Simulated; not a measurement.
## MnAu2 (I4/mmm): U from its effects

Geometry: a structure as deposited in COD (the entry's cell lengths or inner coordinates differ somewhat from later room-temperature determinations); nothing is relaxed.

Settings: PBE, 14×14×14 k mesh, Fermi–Dirac smearing of 0.05 eV. PAW means the program on its default frozen-core files. Site moments are integrated in spheres about the atoms.

The run was typed so:

```yaml
crystal:
  lattice:
    - [-1.6815, 1.6815, 4.296]
    - [1.6815, -1.6815, 4.296]
    - [1.6815, 1.6815, -4.296]
  atoms:
    - { symbol: Mn, position: [0.0, 0.0, 0.0], spin: 4.0 }
    - { symbol: Au, position: [0.35, 0.35, 0.0] }
    - { symbol: Au, position: [0.65, 0.65, 0.0] }
magnetization:
  spin_polarized: true
kpoints:
  mp_grid: { grid: [14, 14, 14] }
scf:
  occupations: { method: fermi_dirac, width: 0.05 }
hamiltonian:
  xc: pbe
  pseudopotentials: { kind: paw }
output:
  forces: true
  stress: true
  eigenvalues: true
  hubbard: { sites: [{ species: Mn, l: d }, { species: Au, l: d }] }
  populations: true
```

Command: `dft run input.yaml --threads 2 --pin off --max-ram 6144MiB --backend cpu --events-out ev --progress --plain --runs-dir out`

Dudarev's effective U acts on Mn d (Löwdin-orthogonalised free-atom orbitals, fully localised double counting); a gap of 0 means a metal on this mesh, and without U the shell is counted on the orbitals of the PAW file, which can offset it. Some of the runs:

```
U (eV)  largest site moment (μB)  gap (eV)  Mn d electrons  pressure (GPa)
   4.5                      4.32      0.00            5.40            17.7
     7                      4.47      0.00            5.27            21.7
```

Another run of the series gave largest site moment (μB) = 4.18, gap (eV) = 0.00, Mn d electrons = 5.48, pressure (GPa) = 14.8. Which U did it use?
A. 0
B. 1.5
C. 3

C. U (eV) = 3.

The whole series:

```csv
U (eV),largest site moment (μB),gap (eV),Mn d electrons,pressure (GPa)
0,3.81,0.00,5.68,9.1
1.5,4.02,0.00,5.57,12.0
3,4.18,0.00,5.48,14.8
4.5,4.32,0.00,5.40,17.7
7,4.47,0.00,5.27,21.7
```

Spin–orbit coupling is left out although heavy atoms are present. The magnetic state is the one that this cell and start allow. It needn't be the compound's measured order, which may need a larger cell or be absent.

Run times: 5 timed runs behind this (inputs of 3 atoms) needed 36 to 51 s of wall time each (median 43 s), on 2 threads of Arm Neoverse V1. The hosts were shared with other jobs. The program was a development build.
